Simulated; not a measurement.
**What is wrong with this input? (Al₂O₃)**

Someone meant to compute Al₂O₃ with r2SCAN, plane waves and PAW and wrote this input.

```yaml
crystal:
  lattice:
    - [1.500843248, 0.8665122532, 5.76671378]
    - [-1.500843248, 0.8665122532, 5.76671378]
    - [0.0, -1.7330245065, 5.76671378]
  atoms:
    - { symbol: Al, position: [0.8148179958, 0.8293664092, 0.808082168] }
    - { symbol: Al, position: [0.3134694777, 0.2734290809, 0.3179462095] }
    - { symbol: O, position: [0.9893619534, 0.9172359114, 0.9902907656] }
    - { symbol: O, position: [0.4485264718, 0.3908686725, 0.4424316441] }
    - { symbol: O, position: [0.2448715624, 0.135162278, 0.2209889597] }
basis:
  ecutwfc: 500
kpoints:
  mp_grid: { grid: [6, 6, 6] }
hamiltonian:
  xc: r2scan
scf:
  occupations: { method: gaussian, width: 0.02 }
output:
  forces: true
  stress: true
  eigenvalues: true
relax:
  adjacent_minimum: "off"
  f_tol: 0.005
  max_steps: 3
  cell: { stress_tol: 0.05 }
```

Command:

```bash
dft run input.yaml --threads 1 --pin off --max-ram 2560MiB --backend cpu --events-out ev --progress --plain --runs-dir out
```

From the log (HF is the Harris–Foulkes energy, dr2 the density residual in eV):

```text
PAW frozen core: O, regenerated for the run's functional (the file was generated under x = pbe(κ = 0.804, μ = 0.2195), c = pbe(β = 0.0667))
Initial density: superposition of atomic densities, corrected by the library's trained network
SCF iter   1: HF=-2793.796996 eV  Δρ=9.30e-3  dr2=4.36e-2  dr2_τ=3.51e-1
SCF iter   2: HF=-2794.029022 eV  Δρ=6.02e-3  dr2=6.81e-3  dr2_τ=1.56e-3
SCF iter   3: HF=-2794.028592 eV  Δρ=2.59e-3  dr2=1.64e-3  dr2_τ=2.35e-4
SCF iter   4: HF=-2794.028410 eV  Δρ=1.00e-3  dr2=3.56e-4  dr2_τ=6.48e-5
   ...
SCF 1 converged in 7 iterations: F = -2794.028326 eV  dr2 = 7.76e-8
relax step   1: F+E_penalty+E_count = -2794.02832553 eV  Δ(F+E_penalty+E_count) = +0.000e0 eV  max|allowed force component| = 2.756e0 eV/Å  Δτ_max = 0.0000 Å  P = +9.055 GPa  Ω = 44.998 Å³  (7 SCF iters, dr2 threshold 1.00e-7 eV, accepted)
Crystal: 5 atoms, lattice volume = 44.690 Å³
Basis set: ecut = 500 eV, 1161 PW (Γ), FFT grids on a1−a3, a2−a3, a3, exchange–correlation on 96×96×180 points (64 copies of the dense FFT grid, shifted against one another)
Initial density: handed on by an earlier stage of this run
SCF 2 converged in 7 iterations: F = -2794.541438 eV  dr2 = 1.90e-7
relax step   2: F+E_penalty+E_count = -2794.54143767 eV  Δ(F+E_penalty+E_count) = -5.131e-1 eV  max|allowed force component| = 1.722e0 eV/Å  Δτ_max = 0.1309 Å  P = +5.138 GPa  Ω = 44.690 Å³  energy of the carried Pulay correction = +1.623e-4 eV  (7 SCF iters, dr2 threshold 5.00e-7 eV, accepted)
Crystal: 5 atoms, lattice volume = 45.032 Å³
Basis set: ecut = 500 eV, 1173 PW (Γ), FFT grids on a1−a3, a2−a3, a3, exchange–correlation on 96×96×180 points (64 copies of the dense FFT grid, shifted against one another)
SCF iter   8: HF=-2794.770342 eV  Δρ=7.57e-6  dr2=1.28e-8  dr2_τ=2.45e-9
SCF iter   9: HF=-2794.770342 eV  Δρ=2.02e-6  dr2=7.58e-10  dr2_τ=2.34e-10
SCF iter  10: F=-2794.770342 eV  HF=-2794.770342 eV  Δρ=5.18e-7  dr2=3.66e-11  dr2_τ=9.07e-12
SCF 3 converged in 10 iterations: F = -2794.770342 eV  dr2 = 3.66e-11
relax step   3: F+E_penalty+E_count = -2794.77034182 eV  Δ(F+E_penalty+E_count) = -2.289e-1 eV  max|allowed force component| = 4.035e-1 eV/Å  Δτ_max = 0.1251 Å  P = +0.859 GPa  Ω = 45.032 Å³  energy of the carried Pulay correction = -1.802e-5 eV  (10 SCF iters, accepted)
Step failed. What follows is not a result of the run: it is the report of the last solve that finished, which converged after 10 SCF iterations.
Free energy (F): -2794.770342 eV
E sigma→0 (E₀):  -2794.770342 eV
Fermi energy:    9.979620 eV
--- Forces (eV/Å), atoms counted from 1 ---
  atom   1  Al    -0.02426218     0.00093843     0.40336507
  atom   2  Al     0.00624714     0.01016316    -0.12174736
  atom   3  O     -0.02988553     0.00546991     0.28308316
  atom   4  O      0.06557695    -0.04340528    -0.37069385
  atom   5  O     -0.01767184     0.02683305    -0.19486320
--- Stress (GPa, compression-positive) ---
        2.292522      -0.323023       0.289126
       -0.323019       1.559680      -0.055813
        0.289124      -0.055842      -1.527432
  P = ⅓ Tr σ = 0.7749 GPa (7.749 kbar)
```

**Question.** Name the fault and the cure.

**Answer.** The fault is a relaxation cut at too few steps. Forces or stress still stood over their tolerances at the last step allowed. The cure is more steps.

The change to the input:

```diff
 relax:
-  max_steps: 3
+  max_steps: 100
```

With the mended input the run converges and gives a pressure of -0.01 GPa, a gap on the mesh of 5.06 eV.

Time of the mended run: 65 s on 1 thread of Intel(R) Xeon(R) 6975P-C (Granite Rapids), with other jobs on the host, peak memory 0.54 GiB.

This form isn't the usual stable structure of the compound.